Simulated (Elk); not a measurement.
# Ti L2,3-edge absorption of TiFe

```
CELL_PARAMETERS angstrom
2.93868 0.00000 0.00000
0.00000 2.93868 0.00000
0.00000 0.00000 2.93868
ATOMIC_POSITIONS crystal
Ti 0.00000 0.00000 0.00000
Fe 0.50000 0.50000 0.50000
```

Atom numbers follow the list: Ti1, Fe2.

Structure from Materials Project entry mp-305 (possibly hypothetical), not relaxed further.

Spin polarisation is left out, and whether a magnetic state lies lower isn't shown here.

Theory: DFT, PBE, all-electron APW+lo, Dirac cores, scalar-relativistic bands with second-variational spin-orbit coupling in Elk 11.2.3 with local patches.

Settings: a Γ-centred 10×10×10 k mesh, Fermi–Dirac smearing of 0.272 eV, R·Kmax = 8 on the mean sphere radius, lmax = 10, no spin polarisation; no run of a second program bears this one out, and levels, gaps and moments can depend on Elk's basis and start; second-variational spin–orbit splittings of p shells run somewhat low.

The Ti 2p shell is put among the bands by a local orbital, and Im ε is summed over dipole transitions between independent particles: no core hole and no many-body shifts, Lorentzian width 0.27 eV, then smoothed by a Gaussian of σ = 0.45 eV. The mean is that of the xx, yy and zz components. Energies count from the threshold (the core level to the lowest empty state), 436 eV on the Kohn–Sham scale; measured edges lie higher. Transitions from the deeper spin–orbit partner start 5.7 eV higher, and overlap the range shown. Heights depend on the basis, and the smearing of the occupations adds weight just under the threshold. Peak positions grow less certain, by 1 to 2 eV, past some 12 eV over an onset, and fine ripples come from the finite k mesh.

Intensity scaled to 100 at the maximum of the mean:

```csv
E − threshold (eV),mean
-1.4,4
-0.6,9
0.3,31
1.1,78
1.9,94
2.7,99
3.5,79
4.4,45
5.2,38
6.0,39
6.8,54
7.7,56
8.5,57
9.3,55
10.1,46
11.0,37
11.8,31
12.6,25
13.4,21
14.3,19
15.1,22
15.9,24
16.7,23
17.6,22
```

List the distinct peaks of the mean spectrum (prominence of 5 units or more within this range), on the full energy grid.

2.9 eV (100), 8.8 eV (59).

Timing: the Elk run behind this (2 atoms in its input) took 3.6 min on one thread of Arm Neoverse V2. Command: `OMP_NUM_THREADS=1 elk`. The host was shared with other jobs.
